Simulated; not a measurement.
HBr on a (110) slab of ZnS (F-43m (No. 216)), 4 planes, outer planes ZnS (top) and ZnS (bottom), 1 a cell of 40.9 Å², relaxed and still whole (its atoms last):

```
CELL_PARAMETERS angstrom
7.60169 0.00000 0.00000
0.00000 5.37521 0.00000
0.00000 0.00000 25.08497
ATOMIC_POSITIONS crystal
Zn 0.25000 0.50000 0.31892
Zn 0.75000 0.50000 0.31892
S 0.50000 0.25000 0.31892
S 0.00000 0.25000 0.31892
Zn 0.50000 0.00000 0.39468
Zn 0.00000 0.00000 0.39468
S 0.75000 0.75000 0.39468
S 0.25000 0.75000 0.39468
Zn 0.75057 0.49846 0.47301
Zn 0.25098 0.50317 0.47405
S 0.00144 0.25131 0.47103
S 0.50011 0.25081 0.47115
Zn 0.00145 0.93346 0.53084
Zn 0.50143 0.93454 0.53147
S 0.25127 0.73059 0.55288
S 0.75165 0.72680 0.55140
Br 0.68918 0.04588 0.66716
H 0.66002 0.22256 0.70924
```

Level of theory: DFT PBE+D3(BJ), scalar-relativistic, plane waves, PAW. Plane waves to 420 eV, a k mesh through Γ of 2×3×1 on the computed 18-atom cell and Gaussian smearing (0.05 eV); no spin polarisation. The cell repeats along c with a dipole correction in the vacuum.

It binds with 0.20 eV a molecule against the clean slab and the free molecule (no zero-point or thermal terms); its shortest contact is Br–S 3.41 Å. Take first-order desorption with no barrier to adsorption, no reaction on the face and an assumed prefactor of 10^13 s⁻¹.

Q: How long does a molecule stay at 473 K?

A: τ = ν⁻¹·exp(E/k_BT) with k_BT = 0.0408 eV: E/k_BT = 4.9, so τ ≈ 1×10^-11 s. At about one hit a site a second (10⁻⁶ mbar) the coverage is near τ × 1 s⁻¹, so a layer needs more than atmospheric pressure.

Q: Where does its peak lie in a desorption experiment heated at 2 K/s?

A: The peak obeys E/(k_B·T_p²) = (ν/β)·exp(−E/k_BT_p). Solving gives T_p ≈ 77 K (E/k_BT_p = 30.2). An error of 0.1 eV in E moves it by about 38 K, and larger molecules have larger prefactors, which lowers it.

Q: Another start (flat) ends as Br + H with E_ads = -0.95 eV (negative is bound). What does this add?

A: The reacted state lies 0.75 eV below the whole molecule, and a relaxation reached it with no barrier from that start. The whole molecule may then be a precursor, and τ and T_p above hold only if it doesn't react first.

The clean reference is an ideal cut relaxed in this small cell. Real faces with dangling bonds reconstruct or are passivated, and a lower clean face would weaken the binding, shorten τ and lower T_p.

Wall times, where recorded: PBE+D3(BJ) cell relaxation (2 atoms), 3.5 s; PBE+D3(BJ) single point (3 runs, 2 to 18 atoms), 1.7 to 17 s each; PBE+D3(BJ) relaxation (5 runs, 2 to 18 atoms), 13 s to 8.2 min each. They ran on 4 threads of Arm Neoverse V1 or Intel Xeon Platinum 8259CL (Skylake/Cascade Lake). Launch command of the longest: `dft run input.yaml --threads 4 --pin off --max-ram 10240MiB --backend cpu --events-out ev --progress --plain --runs-dir out`. This isn't a like-for-like benchmark. The hosts were shared with other jobs. The program was a development build.
